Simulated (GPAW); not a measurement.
Crystal: Ti.

```
Ti
1.0
     2.95000    0.00000    0.00000
    -1.47500    2.55477    0.00000
     0.00000    0.00000    4.68000
Ti
2
Direct
  0.66667 0.33333 0.75000
  0.33333 0.66667 0.25000
```

```yaml
Program: GPAW 26.7.0
Task: relaxation of cell and atoms
Functional: PBEsol
Dispersion: D3
Potentials_or_basis: PAW data sets generated in the run's folder for this functional
Cutoff: 600 eV
Basis: pw
k_mesh: 9 × 9 × 5
Occupations: fermi-dirac, width 0.05 eV
Spin: no spin polarisation
```

At the start: pressure -10.2 GPa; volume 17.64 Å³/atom.

Question: Where does the relaxation end?

Answer: Over 4 steps the energy falls by 46.1 meV/atom and the volume is 16.04 Å³/atom (-9.0 %); space group P6_3/mmc (No. 194, to 0.05 Å).

The path:
| step | energy change (eV) | largest force (eV/Å) | pressure (GPa) | volume (Å³) |
| --- | --- | --- | --- | --- |
| 1 | 0.0000 | 0.0000 | -10.20 | 35.27 |
| 2 | -0.0434 | 0.0001 | -7.95 | 34.43 |
| 3 | -0.0907 | 0.0000 | 0.73 | 31.89 |
| 4 | -0.0922 | 0.0000 | -0.05 | 32.08 |

Final structure:
```cif
data_structure
_symmetry_space_group_name_H-M 'P 1'
_symmetry_Int_Tables_number 1
_cell_length_a 2.8604
_cell_length_b 2.8604
_cell_length_c 4.5277
_cell_angle_alpha 90.000
_cell_angle_beta 90.000
_cell_angle_gamma 120.000
_cell_volume 32.08
loop_
_atom_site_label
_atom_site_type_symbol
_atom_site_fract_x
_atom_site_fract_y
_atom_site_fract_z
_atom_site_occupancy
Ti1 Ti 0.66667 0.33333 0.75000 1
Ti2 Ti 0.33333 0.66667 0.25000 1
```

Caveat: the real-space grid changes only in steps as the cell moves; pairwise dispersion overbinds metals, which lowers pressure and volume.

The PBEsol+D3 cell relaxation behind this (2 atoms in its input) took 1.8 min of wall time on one thread of Arm Neoverse V1. The host was shared with other jobs.
